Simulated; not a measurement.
**MoW under changes of volume**

One of the cells (15.831 Å³/atom); the others are scaled copies at fixed shape and fractional positions:

```
W Mo
1.0
     1.57928   -2.23430    0.00000
     1.57928    2.23430    0.00000
     0.00000    0.00000    4.48659
W Mo
1 1
Direct
  0.50000 0.50000 0.50000
  0.00000 0.00000 0.00000
```

The cell comes from a database or a generator and needn't be the stable form of this composition.

```yaml
Program: an electronic-structure code
Functional: LDA
Potentials_or_basis: built-in PAW
Cutoff: "420 eV (not typed: the program's choice for these potentials)"
k_mesh: 10 × 10 × 6
Occupations: fermi-dirac, width 0.05 eV
Spin: no spin polarisation
```

```tsv
volume (Å³/atom)	energy over the lowest point (meV/atom)	pressure (GPa)
14.881	8.72	8.0
15.198	0.00	1.0
15.515	4.31	-5.2
15.831	20.36	-10.9
16.148	46.98	-15.9
16.465	?	?
16.781	127.74	-24.5
```

Task: What does the run at 16.465 Å³/atom give?

Result: Energy over the lowest point 83.11 meV/atom; pressure -20.5 GPa.

Worked out: A Birch-Murnaghan fit of order 3 (a polynomial in V^(-2/3)) to the other rows has its minimum at 15.25 Å³/atom with B0 = V·E''(V) = 312 GPa and B' = 4.1 at fixed shape and positions, which overstates the stiffness. It gives 83.15 meV/atom at 16.465 Å³/atom, against the run's 83.11, and -dE/dV = -20.5 GPa, against -20.5.

Energies are extrapolated to zero smearing.

Caveats: the PAW data sets come from PBE, with cores solved anew for the run's functional, which leaves a small shift of forces and pressure.

Time and hardware: 7 timed runs behind this (LDA single point; inputs of 2 atoms) needed 3 to 4.7 s of wall time each (median 4.2 s), on one thread of Intel Xeon at 2.3 GHz. Launch command: `dft run input.yaml --threads 1 --pin off --max-ram 3584MiB --backend cpu --events-out ev --progress --plain --runs-dir out`. The hosts were shared with other jobs. The program was a development build.
